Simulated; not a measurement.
# Sc: how well frozen cores do, part 2 of 2

Does the method matter for Sc? The same cell, functional and mesh are run with all-electron LAPW, frozen-core PAW and datasets made for this crystal.

DFT r²SCAN; a Materials Project cell. «Crystal datasets» are all-electron PAW datasets made for this crystal. Earlier steps stand in the parts before.

**4. Datasets made for this crystal**

File input.yaml:

```yaml
crystal:
  lattice:
    - [5.422676, 0.0, 0.0]
    - [0.0, 5.422676, 0.0]
    - [0.0, 0.0, 3.435206]
  atoms:
    - { symbol: Sc, position: [0.5, 0.5, 0.0] }
    - { symbol: Sc, position: [0.0, 0.0, 0.0] }
    - { symbol: Sc, position: [0.5, 0.0, 0.532664] }
    - { symbol: Sc, position: [0.0, 0.5, 0.467336] }
kpoints:
  mp_grid: { grid: [7, 7, 11] }
  band_path:
    path:
      - [0.0, 0.0, 0.0]
      - [0.0, 0.5, 0.0]
      - [0.5, 0.5, 0.0]
      - [0.0, 0.0, 0.0]
      - [0.0, 0.0, 0.5]
      - [0.0, 0.5, 0.5]
      - [0.5, 0.5, 0.5]
      - [0.0, 0.0, 0.5]
      - [0.0, 0.5, 0.0]
    npoints: 8
scf:
  occupations: { method: fermi_dirac, width: 0.03 }
hamiltonian:
  xc: r2scan
  pseudopotentials: { kind: all_electron, datasets: crystal }
output:
  forces: true
  stress: true
  eigenvalues: true
  efg: { contact_densities: true }
```

Command:

```console
$ dft run input.yaml --threads 1 --pin off --max-ram 4096MiB --backend cpu --events-out ev --progress --plain --runs-dir out
```

Log:

```text
hamiltonian.pseudopotentials.datasets: crystal makes datasets for this crystal and solves the spheres of its atoms anew in each pass: cutoff 220.0 eV, the density's 1540.0 eV; for an error of 0.50 meV an atom under PBE, 2.0 meV for the cell; an energy difference from a run of another recipe may be off by several times the error for the cell, under r2SCAN by more, where some 0.1 meV an atom stays at smaller errors; Sc in spheres of 1.376 Å, 11 of its electrons in bands
band count auto-derived: 41 (N_el = 44.0; filled up to band 22; 27 by the electrons, moments and atoms)
Engine: dft
Pseudopotentials: kind: all_electron
Pseudopotential: Sc, paw, valence charge 11, recommended cutoff 220 eV (normal), Koelling and Harmon's equation, gaussian nucleus
Functional definition: r2SCAN
  parameter k0 = 0.174
  parameter k1 = 0.065
  parameter a1 = 4.9479
  exchange = r2scan_x(k0 = k0, k1 = k1, a1 = a1)
  correlation = r2scan_c
Crystal: 4 atoms, lattice volume = 101.014 Å³
Basis set: ecut = 220 eV, 753 PW (Γ), exchange–correlation on 108×108×72 points (27 copies of the dense FFT grid, shifted against one another)
Bands: 41, of which v1, the nominal top of the filled ones, is band 22 counted from 1 (21 counted from 0)
Symmetry: 16 space group operations
Space group: P4/nmm (ITA 129), of the structure as read, at distance tolerance 4.7e-5 Å
k-points: 60 of 539
Non-local potential: Sc, projectors of the file, l = 0: 2, l = 1: 2, l = 2: 2
PAW form: soft (Blöchl's): semilocal exchange-correlation on the pseudo side does not see the compensation charge
PAW one-centre angular grid: Sc, 590 points (default); XC on its mesh's 1957 points in the sphere
Initial density: superposition of atomic densities (neutral atoms: chi_scale 0, normalization atom)
Initial wavefunctions: pseudopotential atomic-orbital guess
Functional: x = r2scan, c = r2scan; τ floored in thin density (d = 2e-4 eV/Å³)
iter 1 solved again at ethr=3.31e-3 eV; its pass at ethr=1.00e-1 eV (dr2=1.46e0 eV) is discarded
SCF iter   1: F=—  HF=-83202.996045 eV  |F-HF|=—  |Δ(HF+E_count)|=         —  Δρ=3.13e-2  dr2=1.45e0  dr2_τ=6.00e-3  ethr=3.31e-3  ⟨swp⟩=2.9  Hψ=13061  notcnv=0
preconditioner: auto → Kerker (q_TF=auto, 2.375 Å⁻¹)  [metal: Δε(μ)=0.013 eV  Ē_g=4.774 eV  σ=0.030 eV  W_gap=0.10  n_scr=22 (ndim 8)  ℏωp=12.8 eV  f_vac=0.000  D(μ)=8.44/eV (n_scr^D=96)]
SCF iter   2: F=—  HF=-83202.921646 eV  |F-HF|=—  |Δ(HF+E_count)|=   7.44e-2  Δρ=1.78e-2  dr2=4.71e-1  dr2_τ=2.18e-4  ethr=3.29e-3  ⟨swp⟩=3.2  Hψ=5574  notcnv=0
iter 3 solved again at ethr=6.82e-5 eV; its pass at ethr=1.07e-3 eV (dr2=3.00e-2 eV) is discarded
SCF iter   3: F=—  HF=-83202.883452 eV  |F-HF|=—  |Δ(HF+E_count)|=   3.82e-2  Δρ=6.08e-3  dr2=2.96e-2  dr2_τ=1.96e-5  ethr=6.82e-5  ⟨swp⟩=2.6  Hψ=11600  notcnv=0  defer=1
SCF iter   4: F=—  HF=-83202.929969 eV  |F-HF|=—  |Δ(HF+E_count)|=   4.65e-2  Δρ=2.77e-3  dr2=5.20e-3  dr2_τ=1.30e-6  ethr=6.74e-5  ⟨swp⟩=3.8  Hψ=6034  notcnv=0  defer=5
SCF iter   5: F=—  HF=-83202.943247 eV  |F-HF|=—  |Δ(HF+E_count)|=   1.33e-2  Δρ=7.01e-4  dr2=4.52e-4  dr2_τ=3.67e-5  ethr=1.18e-5  ⟨swp⟩=3.0  Hψ=6288  notcnv=0  defer=1
SCF iter   6: F=—  HF=-83202.943895 eV  |F-HF|=—  |Δ(HF+E_count)|=   6.48e-4  Δρ=2.39e-4  dr2=7.86e-5  dr2_τ=5.83e-7  ethr=1.03e-6  ⟨swp⟩=2.3  Hψ=5169  notcnv=0  defer=1
SCF iter   7: F=—  HF=-83202.943169 eV  |F-HF|=—  |Δ(HF+E_count)|=   7.26e-4  Δρ=1.07e-4  dr2=1.53e-5  dr2_τ=1.20e-7  ethr=1.79e-7  ⟨swp⟩=3.0  Hψ=5568  notcnv=0  defer=1
SCF iter   8: F=—  HF=-83202.943170 eV  |F-HF|=—  |Δ(HF+E_count)|=   1.06e-6  Δρ=1.87e-5  dr2=3.56e-7  dr2_τ=6.62e-9  ethr=3.48e-8  ⟨swp⟩=3.0  Hψ=4000  notcnv=0  defer=1
SCF iter   9: F=-83202.943171 eV  HF=-83202.943171 eV  |F-HF|=2.78e-8  |Δ(HF+E_count)|=   4.72e-7  Δρ=7.22e-6  dr2=6.48e-8  dr2_τ=9.69e-11  ethr=8.08e-10  ⟨swp⟩=4.0  Hψ=6115  notcnv=0
SCF 1 converged in 9 iterations: F = -83202.943172 eV  dr2 = 6.48e-8
  Residual-converged pass: ⟨swp⟩=4.2  Hψ=5193  notcnv=0  max |occ|·‖R‖ = 6.6e-6 eV (tolerance 6.7e-6 eV)  dr2=6.47e-8  dr2_τ=9.80e-11  dr2_onsite=9.70e-9  max |Δocc| = 8.1e-10
NSCF: frozen V_eff on 65 k-points
SCF converged after 9 iterations
Free energy (F): -83202.943172 eV
Harris-Foulkes:  -83202.943172 eV  (|F-HF|=2.78e-8)
Internal energy: -83202.916922 eV  (E = F + TS)
E sigma→0 (E₀):  -83202.930047 eV
Entropy (-TS):   -0.026250 eV (-6.562 meV/atom)
Past the cutoff: the bands carry plane waves up to 2.50 times it, of which those up to 1.5 times it add -0.001350 eV an atom, each by itself; the spheres take 0.000461 eV an atom off the energy for waves past 2.50 times it
Past the cutoffs: a stress includes 0.0103 GPa for waves and charges beyond them, in addition to the slope of what the spheres take
In the spheres:  the bands' charges fall short by 1.1e-6 e at most (sound up to 1e-3)
Fermi energy:    9.433184 eV
--- Per-component energies (eV) ---
  The terms above E_closure are by the made datasets' own strengths, without shells solved beside the bands.
--- Forces (eV/Å), atoms counted from 1 ---
  atom   1  Sc     0.00000000     0.00000000     0.00000000
  atom   2  Sc    -0.00000000     0.00000000     0.00000000
  atom   3  Sc     0.00000000     0.00000000    -0.16245730
  atom   4  Sc    -0.00000000     0.00000000     0.16245730
  max |Σ_I F_I| component: 0.00e0 eV/Å
--- Stress (GPa, compression-positive) ---
       -1.158457      -0.000000       0.000000
       -0.000000      -1.158457       0.000000
        0.000000       0.000000       0.874442
  P = ⅓ Tr σ = -0.4808 GPa (-4.808 kbar)
--- PAW observables at the nuclei: V_zz in 10²¹ V/m², potentials from the cell's mean, atoms counted from 1 ---
  atom   1  Sc V_zz =    +0.515847   η = 0.0000   by run symmetry: allowed
            electrostatic potential = -2367.880202 V   contact ρ = 48531.573026 e/Å³
  atom   2  Sc V_zz =    +0.515847   η = 0.0000   by run symmetry: allowed
            electrostatic potential = -2367.880202 V   contact ρ = 48531.573026 e/Å³
  atom   3  Sc V_zz =    +0.567353   η = 0.0000   by run symmetry: allowed
            electrostatic potential = -2367.881422 V   contact ρ = 48531.460765 e/Å³
  atom   4  Sc V_zz =    +0.567353   η = 0.0000   by run symmetry: allowed
            electrostatic potential = -2367.881422 V   contact ρ = 48531.460765 e/Å³
--- Band table (eV; the first three rows and the last of 60) ---
  k-point 0: bands = ["-42.4112", "-42.3615", "-42.3523", "-42.3126", "-20.2168", "-20.2168", "-20.1215", "-20.1215", "-19.9994", "-19.9004", "-19.8901", "-19.8417", "-19.8417", "-19.8258", "-19.8258", "-19.8026", "3.8870", "7.5376", "7.5426", "8.0343", "8.3143", "9.3014", "9.3014", "10.5081", "10.5081", "10.6387", "11.3888", "11.3888", "11.8344", "11.8542", "11.9127", "12.4766", "12.4866", "12.7593", "13.3892", "13.3892", "13.5600"]
  k-point 1: bands = ["-42.4084", "-42.3607", "-42.3514", "-42.3136", "-20.2082", "-20.2082", "-20.1152", "-20.1152", "-20.0063", "-19.9112", "-19.9010", "-19.8463", "-19.8463", "-19.8322", "-19.8322", "-19.8178", "4.0191", "7.6618", "7.6678", "8.1141", "8.3725", "9.2557", "9.2557", "10.4082", "10.4082", "10.6912", "11.3283", "11.3283", "11.8900", "11.9101", "11.9965", "12.4618", "12.4951", "12.6784", "12.9411", "12.9411", "13.4969"]
  k-point 2: bands = ["-42.4006", "-42.3583", "-42.3492", "-42.3167", "-20.1834", "-20.1834", "-20.0973", "-20.0973", "-20.0241", "-19.9401", "-19.9299", "-19.8602", "-19.8602", "-19.8594", "-19.8508", "-19.8508", "4.4056", "8.0102", "8.0204", "8.3504", "8.4945", "9.1483", "9.1483", "10.1452", "10.1452", "10.8458", "11.1757", "11.1757", "12.0518", "12.0713", "12.2366", "12.2539", "12.2539", "12.2728", "12.5180", "12.5840", "13.3144"]
  k-point 59: bands = ["-42.3542", "-42.3532", "-42.3441", "-42.3432", "-20.1933", "-20.1889", "-20.1872", "-20.1822", "-19.9782", "-19.9706", "-19.9649", "-19.9563", "-19.8578", "-19.8527", "-19.8515", "-19.8463", "7.5453", "7.7192", "7.7230", "7.7639", "9.5049", "9.5408", "9.6465", "9.6911", "9.8392", "9.8589", "9.9678", "9.9751", "12.2808", "12.3446", "12.3762", "12.4053", "13.0693", "13.0822", "13.1109", "13.2149", "13.5815"]
```

It took 71 s on 1 thread, shared host.

Result: pressure -0.48 GPa; no gap; largest force 0.162 eV/Å; Vzz Sc1 0.52 (η = 0.00), Sc3 0.57 (η = 0.00) (10²¹ V/m²).

```csv
atom,contact density (e/Å³)
Sc1,48531.57
Sc3,48531.46
```

**5. The methods compared**

| method | pressure (GPa) | largest force (eV/Å) | Vzz Sc1 (10²¹ V/m²) | Vzz Sc3 (10²¹ V/m²) | SCF cycles, all passes |
| --- | --- | --- | --- | --- | --- |
| LAPW | -0.47 | 0.162 | – | – | 10 |
| PAW | -0.47 | 0.162 | 0.50 | 0.55 | 8 |
| crystal datasets | -0.48 | 0.162 | 0.52 | 0.57 | 9 |

**6. Results**

The summary covers parts 1 to 2.

```
           quantity                                               value
           pressure   LAPW -0.47, PAW -0.47, crystal datasets -0.48 GPa
         gap (LAPW)                                                none
      largest force  LAPW 0.162, PAW 0.162, crystal datasets 0.162 eV/Å
Bader charges (PAW)                              Sc1 -0.04, Sc3 +0.04 e
  highest ELF (PAW)                                0.71, 1.95 Å from Sc
```

**Reading.** The pressure is within half a GPa of zero, so the volume is close to equilibrium at this level. There is no gap at this level; the crystal is a metal here. Sc 3d carries the largest share, 96 %, of the projected states within 0.3 eV of the Fermi level. The projection holds only the free atom's occupied shells (Sc 4s, Sc 3d in this range). The field gradient at Sc3, the largest by crystal datasets, is 0.55 by PAW and 0.57 by crystal datasets (10²¹ V/m²), within 5 %. In pressure, PAW differs from LAPW by less than 0.01 GPa. The forces differ by at most 1 meV/Å in a component, on a largest force of 0.162 eV/Å.
